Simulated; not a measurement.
## LiPd: stiffness from a series of strains

```xyz
2
Lattice="2.7670 0.0000 0.0000 -1.3835 2.3963 0.0000 0.0000 0.0000 4.1490" Properties=species:S:1:pos:R:3 pbc="T T T"
Li    1.3835    0.7988    0.0000
Pd    0.0000    0.0000    2.0745
```

Atoms are numbered in the order listed.

The cell is COD entry 1540314, as deposited and not checked against the literature; nothing was relaxed.

Spin polarisation is left out, and whether a magnetic state lies lower isn't shown here.

Method: DFT, PBEsol, all-electron LAPW, scalar-relativistic.

Numerical set-up: a Γ-centred 14×14×8 k mesh, Fermi–Dirac smearing of 0.05 eV, basis error target 0.25 meV/atom, no spin polarisation.

The strain is applied along the Cartesian axes of the cell as listed (the other components stay zero). Fractional coordinates are held (clamped ions).

σ is the change of stress from the unstrained cell, whose pressure is -1.92 GPa (positive in compression); in σ tension is positive, so slopes are stress–strain coefficients at that pressure. In a metal the k mesh adds noise.

Only quantities that a quadratic follows smoothly over the whole series are listed; rougher ones are left out.

```
    εzz  σzz (GPa)  σxx (GPa)
-0.0200      -2.74      -0.73
 0.0000       0.00       0.00
 0.0100       1.30       0.31
 0.0200       2.51       0.61
```

Q: Fit the series and read off the stiffness at zero strain.

A: Least-squares fits y = p0 + p1 x + p2 x² to the rows give σzz (GPa): p1 = 131, p2 = -300; σxx (GPa): p1 = 33.4, p2 = -140. So C33 = 131 GPa and C13 = 33 GPa, for these axes.

Q: One run, at εzz = -0.0100, is withheld. Predict its row.

A: The fits give -1.34, -0.35; the run gave -1.35, -0.34.

Time and hardware: 5 timed runs behind this (inputs of 2 atoms) took 20 to 53 s of wall time each (median 20 s), on one thread of Arm Neoverse V1 or Intel Xeon 6975P-C (Granite Rapids). Launch command: `dft run input.yaml --threads 1 --pin off --max-ram 3072MiB --backend cpu --events-out ev --progress --plain --runs-dir out`. The hosts were shared, and the program was a development build.
